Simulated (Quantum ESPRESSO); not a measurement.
# SiC (Moissanite 3C) (F-43m) in Quantum ESPRESSO: single point with PBE

Aim: the single point of SiC (Moissanite 3C) with PBE.

Program: Quantum ESPRESSO 7.5. These are calculated values, not measurements. Logs are shortened: lines on timing, memory, paths and dates and some standing lists are left out, and cuts for length are marked.

## (1) The undisturbed crystal

It takes space group F-43m (No. 216, cubic). Conventional cell: a = 4.358 Å, b = 4.358 Å, c = 4.358 Å, α = 90.00°, β = 90.00°, γ = 90.00°. Around Si (site symmetry -43m) lie 4 C at 1.89 Å. C (site symmetry -43m) has 4 Si at 1.89 Å as nearest neighbours.

## (2) Single point, PBE (volume scaled by 1.15)

pw.in reads:

```
&CONTROL
  calculation = 'scf'
  prefix = 'pwscf'
  outdir = './tmp'
  pseudo_dir = './pseudo'
  tprnfor = .true.
  tstress = .true.
  disk_io = 'nowf'
/
&SYSTEM
  ibrav = 0
  nat = 2
  ntyp = 2
  ecutwfc = 82
  nbnd = 9
  occupations = 'smearing'
  smearing = 'fd'
  degauss = 0.00367493
/
&ELECTRONS
  conv_thr = 4d-10
  electron_maxstep = 120
  mixing_beta = 0.5
/
ATOMIC_SPECIES
Si    28.0850 Si.upf
C     12.0110 C.upf
CELL_PARAMETERS angstrom
   0.0000000000    2.2829155364    2.2829155364
   2.2829155364    0.0000000000    2.2829155364
   2.2829155364    2.2829155364    0.0000000000
ATOMIC_POSITIONS crystal
Si     0.0000000000    0.0000000000    0.0000000000
C      0.7500000000    0.7500000000    0.7500000000
K_POINTS automatic
8 8 8 0 0 0
```

Potentials or basis: PseudoDojo 0.4 SR PBE stringent.

The run is started by

```sh
OMP_NUM_THREADS=2 pw.x -in pw.in > pw.out
```

pw.out:

```text
This program is part of the open-source Quantum ESPRESSO suite
     for quantum simulation of materials; please cite
         "P. Giannozzi et al., J. Phys.:Condens. Matter 21 395502 (2009);
         "P. Giannozzi et al., J. Phys.:Condens. Matter 29 465901 (2017);
         "P. Giannozzi et al., J. Chem. Phys. 152 154105 (2020);
     in publications or presentations arising from this work. More details at

     Message from routine setup:
     using ibrav=0 with symmetry is DISCOURAGED, use correct ibrav instead

     G-vector sticks info
     --------------------
     sticks:   dense  smooth     PW     G-vecs:    dense   smooth      PW
     Sum         847     847    253                16145    16145    2733

     Using Slab Decomposition

     bravais-lattice index     =            0
     lattice parameter (alat)  =       6.1010  a.u.
     unit-cell volume          =     160.5817 (a.u.)^3
     number of atoms/cell      =            2
     number of atomic types    =            2
     number of electrons       =         8.00
     number of Kohn-Sham states=            9
     kinetic-energy cutoff     =      82.0000  Ry
     charge density cutoff     =     328.0000  Ry
     scf convergence threshold =      4.0E-10
     mixing beta               =       0.5000
     number of iterations used =            8  plain     mixing
     Exchange-correlation= PBE
                           (   1   4   3   4   0   0   0)

     celldm(1)=   6.101038  celldm(2)=   0.000000  celldm(3)=   0.000000
     celldm(4)=   0.000000  celldm(5)=   0.000000  celldm(6)=   0.000000

     crystal axes: (cart. coord. in units of alat)
               a(1) = (   0.000000   0.707107   0.707107 )
               a(2) = (   0.707107   0.000000   0.707107 )
               a(3) = (   0.707107   0.707107   0.000000 )

     reciprocal axes: (cart. coord. in units 2 pi/alat)
               b(1) = ( -0.707107  0.707107  0.707107 )
               b(2) = (  0.707107 -0.707107  0.707107 )
               b(3) = (  0.707107  0.707107 -0.707107 )

     PseudoPot. # 1 for Si read from file:
     Si.upf
     Pseudo is Norm-conserving + core correction, Zval =  4.0
     Generated using ONCVPSP code by D. R. Hamann
     Using radial grid of 1510 points,  6 beta functions with:
                l(1) =   0
                l(2) =   0
                l(3) =   1
                l(4) =   1
                l(5) =   2
                l(6) =   2

     PseudoPot. # 2 for C  read from file:
     C.upf
     Pseudo is Norm-conserving + core correction, Zval =  4.0
     Generated using ONCVPSP code by D. R. Hamann
     Using radial grid of 1248 points,  4 beta functions with:
                l(1) =   0
                l(2) =   0
                l(3) =   1
                l(4) =   1

     atomic species   valence    mass     pseudopotential
     Si                4.00    28.08500     Si( 1.00)
     C                 4.00    12.01100     C ( 1.00)

     24 Sym. Ops. (no inversion) found

   Cartesian axes

     site n.     atom                  positions (alat units)
         1        Si     tau(   1) = (   0.0000000   0.0000000   0.0000000  )
         2        C      tau(   2) = (   1.0606602   1.0606602   1.0606602  )

     number of k points=    29  Fermi-Dirac smearing, width (Ry)=  0.0037
                       cart. coord. in units 2pi/alat
        k(    1) = (   0.0000000   0.0000000   0.0000000), wk =   0.0039062
        k(    2) = (   0.0883883   0.0883883  -0.0883883), wk =   0.0312500
        k(    3) = (   0.1767767   0.1767767  -0.1767767), wk =   0.0312500
        k(    4) = (   0.2651650   0.2651650  -0.2651650), wk =   0.0312500
        k(    5) = (  -0.3535534  -0.3535534   0.3535534), wk =   0.0156250
        k(    6) = (   0.1767767   0.0000000   0.0000000), wk =   0.0234375
        k(    7) = (   0.2651650   0.0883883  -0.0883883), wk =   0.0937500
        k(    8) = (   0.3535534   0.1767767  -0.1767767), wk =   0.0937500
        k(    9) = (  -0.2651650  -0.4419417   0.4419417), wk =   0.0937500
        k(   10) = (  -0.1767767  -0.3535534   0.3535534), wk =   0.0937500
        k(   11) = (  -0.0883883  -0.2651650   0.2651650), wk =   0.0937500
        k(   12) = (   0.0000000  -0.1767767   0.1767767), wk =   0.0468750
        k(   13) = (   0.3535534   0.0000000   0.0000000), wk =   0.0234375
        k(   14) = (   0.4419417   0.0883883  -0.0883883), wk =   0.0937500
        k(   15) = (  -0.1767767  -0.5303301   0.5303301), wk =   0.0937500
        k(   16) = (  -0.0883883  -0.4419417   0.4419417), wk =   0.0937500
        k(   17) = (   0.0000000  -0.3535534   0.3535534), wk =   0.0468750
        k(   18) = (   0.5303301  -0.0000000   0.0000000), wk =   0.0234375
        k(   19) = (  -0.0883883  -0.6187184   0.6187184), wk =   0.0937500
        k(   20) = (   0.0000000  -0.5303301   0.5303301), wk =   0.0468750
        k(   21) = (  -0.7071068   0.0000000   0.0000000), wk =   0.0117188
        k(   22) = (   0.3535534   0.1767767   0.0000000), wk =   0.0937500
        k(   23) = (  -0.2651650  -0.4419417   0.6187184), wk =   0.1875000
        k(   24) = (  -0.1767767  -0.3535534   0.5303301), wk =   0.0937500
        k(   25) = (  -0.1767767  -0.5303301   0.7071068), wk =   0.0937500
        k(   26) = (  -0.0883883  -0.4419417   0.6187184), wk =   0.1875000
        k(   27) = (   0.0000000  -0.3535534   0.5303301), wk =   0.0937500
        k(   28) = (  -0.7071068   0.1767767  -0.0000000), wk =   0.0468750
        k(   29) = (  -0.7071068   0.3535534   0.0000000), wk =   0.0234375

     Dense  grid:    16145 G-vectors     FFT dimensions: (  36,  36,  36)

     Initial potential from superposition of free atoms

     starting charge       7.9993, renormalised to       8.0000
     Starting wfcs are    8 randomized atomic wfcs +    1 random wfcs

     Self-consistent Calculation

     iteration #  1     ecut=    82.00 Ry     beta= 0.50
     Davidson diagonalization with overlap
     ethr =  1.00E-02,  avg # of iterations =  5.7

     total energy              =     -20.42231617 Ry
     estimated scf accuracy    <       0.38486860 Ry

     iteration #  2     ecut=    82.00 Ry     beta= 0.50
     Davidson diagonalization with overlap
     ethr =  4.81E-03,  avg # of iterations =  1.7

     total energy              =     -20.51998957 Ry
     estimated scf accuracy    <       0.03572891 Ry

     iteration #  3     ecut=    82.00 Ry     beta= 0.50
     Davidson diagonalization with overlap
     ethr =  4.47E-04,  avg # of iterations =  2.4

     total energy              =     -20.52532254 Ry
     estimated scf accuracy    <       0.00350651 Ry

     iteration #  4     ecut=    82.00 Ry     beta= 0.50
     Davidson diagonalization with overlap
     ethr =  4.38E-05,  avg # of iterations =  2.3

     total energy              =     -20.52552535 Ry
     estimated scf accuracy    <       0.00041835 Ry

     iteration #  5     ecut=    82.00 Ry     beta= 0.50
     Davidson diagonalization with overlap
     ethr =  5.23E-06,  avg # of iterations =  3.2

     total energy              =     -20.52561725 Ry
     estimated scf accuracy    <       0.00000475 Ry

     iteration #  6     ecut=    82.00 Ry     beta= 0.50
     Davidson diagonalization with overlap
     ethr =  5.93E-08,  avg # of iterations =  2.1

     total energy              =     -20.52561972 Ry
     estimated scf accuracy    <       0.00000057 Ry

     iteration #  7     ecut=    82.00 Ry     beta= 0.50
     Davidson diagonalization with overlap
     ethr =  7.18E-09,  avg # of iterations =  2.0

     total energy              =     -20.52561979 Ry
     estimated scf accuracy    <       0.00000005 Ry

     iteration #  8     ecut=    82.00 Ry     beta= 0.50
     Davidson diagonalization with overlap
     ethr =  5.82E-10,  avg # of iterations =  2.5

     total energy              =     -20.52561981 Ry
     estimated scf accuracy    <          3.2E-09 Ry

     iteration #  9     ecut=    82.00 Ry     beta= 0.50
     Davidson diagonalization with overlap
     ethr =  3.96E-11,  avg # of iterations =  1.9

     total energy              =     -20.52561981 Ry
     estimated scf accuracy    <          6.3E-10 Ry

     iteration # 10     ecut=    82.00 Ry     beta= 0.50
     Davidson diagonalization with overlap
     ethr =  7.87E-12,  avg # of iterations =  2.0

     End of self-consistent calculation

          k = 0.0000 0.0000 0.0000 (  1989 PWs)   bands (ev):

    -6.5273   7.8242   7.8242   7.8242  12.4360  14.2345  14.2345  14.2345
    21.5596

          k = 0.0884 0.0884-0.0884 (  2016 PWs)   bands (ev):

    -6.2556   6.3651   7.6301   7.6301  12.9164  14.5528  14.5595  14.5595
    20.4849

          k = 0.1768 0.1768-0.1768 (  2000 PWs)   bands (ev):

    -5.4650   3.7578   7.2401   7.2401  12.5970  14.9010  14.9010  15.9868
    20.2438

          k = 0.2652 0.2652-0.2652 (  2024 PWs)   bands (ev):

    -4.2858   1.2958   6.9250   6.9250  12.1887  14.6824  14.6824  16.9271
    21.9333

          k =-0.3536-0.3536 0.3536 (  2006 PWs)   bands (ev):

    -3.4513   0.0108   6.8102   6.8102  12.0408  14.5054  14.5054  17.1012
    22.4721

          k = 0.1768 0.0000 0.0000 (  2021 PWs)   bands (ev):

    -6.1647   6.6317   7.1834   7.1834  13.2190  13.5398  15.1905  15.1905
    18.8107

          k = 0.2652 0.0884-0.0884 (  2010 PWs)   bands (ev):

    -5.5451   4.6151   6.6802   6.8469  12.8311  14.0914  15.7270  15.8886
    18.5271

          k = 0.3536 0.1768-0.1768 (  2008 PWs)   bands (ev):

    -4.4764   2.1789   6.2720   6.3980  12.5537  14.4135  15.8013  16.2934
    19.8657

          k =-0.2652-0.4419 0.4419 (  2007 PWs)   bands (ev):

    -3.3694   0.3791   5.7636   6.4303  12.4975  14.1855  15.3456  17.5063
    21.1478

          k =-0.1768-0.3536 0.3536 (  2011 PWs)   bands (ev):

    -3.6781   0.8340   5.5335   6.7535  12.7805  14.2674  15.0974  17.4429
    21.2489

          k =-0.0884-0.2652 0.2652 (  2008 PWs)   bands (ev):

    -4.8747   2.9692   5.6948   7.2449  13.2716  14.6189  15.0226  16.2649
    19.2419

          k = 0.0000-0.1768 0.1768 (  2015 PWs)   bands (ev):

    -5.8097   5.1875   6.4463   7.6488  13.5895  14.1314  14.6720  15.6749
    19.0613

          k = 0.3536 0.0000 0.0000 (  2020 PWs)   bands (ev):

    -5.1046   4.4406   6.0531   6.0531  11.4729  13.4763  17.1899  17.1899
    18.0576

          k = 0.4419 0.0884-0.0884 (  2013 PWs)   bands (ev):

    -4.1957   2.8387   5.2318   5.6875  11.1791  13.4891  17.0958  17.7094
    19.7440

          k =-0.1768-0.5303 0.5303 (  2008 PWs)   bands (ev):

    -3.0670   1.1715   4.1764   5.6977  11.3387  14.9302  16.9952  17.3315
    20.3823

          k =-0.0884-0.4419 0.4419 (  2017 PWs)   bands (ev):

    -2.8258   0.8856   3.5586   6.0763  11.8800  15.6727  16.7424  17.6401
    20.1203

          k = 0.0000-0.3536 0.3536 (  2017 PWs)   bands (ev):

    -3.8620   2.1534   3.8794   6.6991  12.8484  15.4456  15.9795  16.4636
    19.4512

          k = 0.5303-0.0000 0.0000 (  2008 PWs)   bands (ev):

    -3.4745   2.0508   5.2093   5.2093   9.8997  12.1676  19.2294  19.2294
    19.8845

          k =-0.0884-0.6187 0.6187 (  2029 PWs)   bands (ev):

    -2.5274   1.0113   4.1682   5.1191  10.0835  12.6770  19.1994  19.3934
    20.5589

          k = 0.0000-0.5303 0.5303 (  2033 PWs)   bands (ev):

    -2.1692   0.8489   2.9318   5.4376  10.8095  14.7840  18.4735  18.8110
    19.3581

          k =-0.7071 0.0000 0.0000 (  2044 PWs)   bands (ev):

    -2.1394   0.4358   4.9088   4.9088   9.2972  11.6919  20.2543  20.2543
    20.8719

          k = 0.3536 0.1768 0.0000 (  2016 PWs)   bands (ev):

    -4.7785   3.4740   5.2042   6.6119  12.7189  14.3116  15.4764  16.7760
    19.0257

          k =-0.2652-0.4419 0.6187 (  2016 PWs)   bands (ev):

    -3.6491   1.6809   4.4825   6.0473  12.7722  14.4236  15.9691  17.2387
    20.0103

          k =-0.1768-0.3536 0.5303 (  2010 PWs)   bands (ev):

    -2.8723   0.5758   4.3466   5.7625  12.7500  14.1590  16.8019  17.7322
    19.9856

          k =-0.1768-0.5303 0.7071 (  2035 PWs)   bands (ev):

    -3.2296   1.8318   4.3342   5.0168  11.3164  13.5600  16.9049  19.1631
    20.1126

          k =-0.0884-0.4419 0.6187 (  2010 PWs)   bands (ev):

    -2.3405   1.0049   3.3427   4.7700  11.9581  15.0101  16.5346  18.8513
    19.6301

          k = 0.0000-0.3536 0.5303 (  2014 PWs)   bands (ev):

    -2.6416   1.2737   3.1175   5.2578  12.5975  15.1916  16.3762  18.4607
    19.2926

          k =-0.7071 0.1768-0.0000 (  2020 PWs)   bands (ev):

    -2.0578   0.6725   4.1653   4.1964  10.8106  13.1784  18.4618  19.6314
    20.3638

          k =-0.7071 0.3536 0.0000 (  1984 PWs)   bands (ev):

    -1.9701   0.9941   3.4403   3.6562  12.8440  15.8281  16.1472  17.0241
    20.4188

     the Fermi energy is     8.5657 ev

!    total energy              =     -20.52561981 Ry
     estimated scf accuracy    <          8.7E-11 Ry
     smearing contrib. (-TS)   =      -0.00000000 Ry
     internal energy E=F+TS    =     -20.52561981 Ry

     The total energy is F=E-TS. E is the sum of the following terms:
     one-electron contribution =       4.36969234 Ry
     hartree contribution      =       2.43969836 Ry
     xc contribution           =      -7.35655248 Ry
     ewald contribution        =     -19.97845803 Ry

     convergence has been achieved in  10 iterations

     Forces acting on atoms (cartesian axes, Ry/au):

     atom    1 type  1   force =     0.00000000    0.00000000    0.00000000
     atom    2 type  2   force =     0.00000000    0.00000000    0.00000000

     Total force =     0.000000     Total SCF correction =     0.000000

     Computing stress (Cartesian axis) and pressure

          total   stress  (Ry/bohr**3)                   (kbar)     P=     -206.42
  -0.00140320   0.00000000  -0.00000000         -206.42        0.00       -0.00
   0.00000000  -0.00140320   0.00000000            0.00     -206.42        0.00
   0.00000000   0.00000000  -0.00140320            0.00        0.00     -206.42

=------------------------------------------------------------------------------=
   JOB DONE.
=------------------------------------------------------------------------------=
```

Wall time 22 s (2 threads of Arm Neoverse V1, shared host); peak memory 0.05 GiB.

What came out:

- Free energy: -279.2653 eV
- Pressure: -20.6 GPa
- Band gap on the k mesh: 1.47 eV, indirect (least direct gap 4.39 eV)

A k mesh can miss the band edges.
